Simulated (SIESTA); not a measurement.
The system is HgS.

```xyz
2
Lattice="0.0000 2.9259 2.9259 2.9259 0.0000 2.9259 2.9259 2.9259 0.0000" Properties=species:S:1:pos:R:3 pbc="T T T"
Hg    0.0000    0.0000    0.0000
S     4.3888    4.3888    4.3888
```

Measurements of this composition are mostly on another form, of space group No. 152.

Base run:

| Item | Value |
| --- | --- |
| Program | SIESTA 5.4.2 |
| Functional | PBEsol |
| Potentials or basis | PseudoDojo 0.4 standard (PBEsol files) |
| Basis | DZP (energy shift 0.003 Ry; two zetas on semicore shells) |
| Grid cutoff | 800 Ry |
| Energy shift | 0.003 Ry |
| k mesh | 8 × 8 × 8 |
| Occupations | fermi-dirac, width 0.05 eV |
| Spin | no spin polarisation |

Its results: band gap on the k mesh none (metal or under the smearing width); pressure 1.4 GPa.

The run is repeated on the same cell with these changes: functional from PBEsol to LDA; potentials or basis from PseudoDojo 0.4 standard (PBEsol files) to PseudoDojo 0.4 standard (LDA files). What comes out?

Band gap on the k mesh none (metal or under the smearing width); pressure -0.8 GPa.

Caveats: short orbitals over semicore shells can move pressures by several GPa; the valence orbitals were made in a potential fitted to the semicore shell under them, which widens gaps by tenths of an eV or more; spin-orbit coupling is left out, which moves the levels of the heavy elements; the basis of atomic orbitals isn't converged, which shifts pressures, moduli and gaps.

Wall-clock times with 2 atoms in the input: LDA band structure, 15 s; PBEsol band structure, 16 s. They ran on one thread of Intel Xeon 6975P-C (Granite Rapids). Launch command of the longer: `siesta < HgS.fdf > HgS.out 2>&1`. Each time covers all that its run computed. The hosts were shared with other jobs.
